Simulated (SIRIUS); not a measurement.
Crystal: Be2C.

```
C Be
1.0
     0.00000    2.16500    2.16500
     2.16500    0.00000    2.16500
     2.16500    2.16500    0.00000
C Be
1 2
Direct
  0.00000 0.00000 0.00000
  0.75000 0.75000 0.75000
  0.25000 0.25000 0.25000
```

Base run:

| Property | Result |
| --- | --- |
| Program | SIRIUS 7.10.0 |
| Functional | PBEsol |
| Potentials or basis | PseudoDojo 0.4.1 PBEsol standard (scalar relativistic) |
| Cutoff | 1202 eV |
| Density cutoff | 4809 eV |
| k mesh | 11 × 11 × 11 |
| Occupations | fermi-dirac, width 0.05 eV |
| Spin | no spin polarisation |

Its results: pressure -2.0 GPa.

Problem. The run is repeated on the same cell with these changes: potentials or basis from PseudoDojo 0.4.1 PBEsol standard (scalar relativistic) to PseudoDojo 0.4.1 PBE standard (scalar relativistic); k mesh from 11 × 11 × 11 to 5 × 5 × 5. What comes out?

Solution. Pressure -1.3 GPa.

Caveats: some runs use coarse meshes; the potentials were made for another functional, which shifts forces and pressure (some runs).

Wall-clock times with 3 atoms in the input: PBEsol single point, 32 s on one thread of Arm Neoverse V1; PBEsol band structure, 49 s on one thread of Arm Neoverse V2. Each time covers all that its run computed. The hosts were shared with other jobs, which can slow a run.
